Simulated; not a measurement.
A crystal relaxed with r2SCAN in a plane-wave code has space group C2/m (No. 12) and a = 12.895 Å, b = 3.824 Å, c = 3.983 Å, β = 90.7°.

| atom | site | x | y | z |
| --- | --- | --- | --- | --- |
| Nb | 4i | 0.3536 | 0.5000 | 0.9335 |
| Xx | 4i | 0.3512 | 0.5000 | 0.4879 |
| Xx | 2a | 0.0000 | 0.0000 | 0.0000 |
| Xx | 4i | 0.1848 | 0.5000 | 0.0040 |

r2SCAN gives an indirect gap of 2.73 eV, from L₂ to Y₂; the least direct gap is 3.36 eV at L₂. HSE06 gives an indirect gap of 3.72 eV, from L₂ to Y₂; the least direct gap is 4.43 eV at L₂. Meshes: r2SCAN 8×8×6, HSE06 4×4×4.

Q: Which element is Xx?
A. S
B. Se
C. O
D. Te

A: C. Xx is O: Nb2O5 (C2/m) from a database of computed structures. Around Nb lie 6 O at 1.77–2.21 Å; around O lie 2 Nb at 1.77–2.21 Å; around O lie 2 Nb at 1.90 Å; around O lie 3 Nb at 1.99–2.20 Å.

No spin polarisation and no zero-point or thermal motion.

The runs are scalar-relativistic, without spin-orbit coupling.

The meshes of the hybrids are coarse, so their gaps aren't converged to the digits shown.

Time and hardware: 6 timed runs behind this (inputs of 7 atoms) took 9.3 s to 1.7 min of wall time each (median 37 s), on 4 threads of Arm Neoverse V1. Of these: r2SCAN single point, 16 s; r2SCAN relaxation, 46 s; HSE06 single point, 96 s. This isn't a like-for-like benchmark. The hosts were shared, and the program was a development build.
